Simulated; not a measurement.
AgI, DFT, LDA, all-electron LAPW, scalar-relativistic, run on 1 thread of Arm Neoverse V1 on a shared host.

The cell comes from COD entry 1509387, which wasn't checked; take it as a given geometry. The listed cell was then made from it by scaling, straining or moving an atom.

Command: `dft run input.yaml --threads 1 --pin off --max-ram 4096MiB --backend cpu --events-out ev --progress --plain --runs-dir out`

```yaml
crystal:
  lattice:
    - [4.58, 0.0458, 0.0458]
    - [0.0458, 4.58, 0.0458]
    - [0.06, 0.06, 6.0]
  atoms:
    - { symbol: Ag, position: [0.0, 0.0, 0.0] }
    - { symbol: Ag, position: [0.5, 0.5, 0.0] }
    - { symbol: I, position: [0.5, 0.0, 0.3] }
    - { symbol: I, position: [0.0, 0.5, 0.7] }
kpoints:
  mp_grid: { grid: [6, 6, 5] }
  band_path:
    path:
      - [0.0, 0.0, 0.0]
      - [0.4903402537, -0.4903402537, 0.0]
      - [-0.4903402537, -0.5096597463, 0.0]
      - [-0.5, -0.5, 0.0]
      - [0.0, 0.0, 0.0]
      - [-0.5, -0.5, -0.5]
      - [-0.4829666474, -0.5170333526, -0.5]
      - [0.4829666474, -0.4829666474, -0.5]
      - [0.0, 0.0, -0.5]
    npoints: 5
scf:
  occupations: { method: fermi_dirac, width: 0.02 }
hamiltonian:
  xc: lda
  pseudopotentials: { kind: all_electron, lapw: { basis_error: 0.001 } }
output:
  forces: true
  stress: true
  eigenvalues: true
```

Problem. How large is the problem that the program sets up?

Solution. 55 irreducible k-points, 1019 plane waves at Γ, 53 bands.

Problem. Estimate the wall time and the peak memory.

Solution. 110 s of wall time for 9 SCF iterations, with a peak of 0.67 GiB. Times on shared machines scatter by tens of per cent.
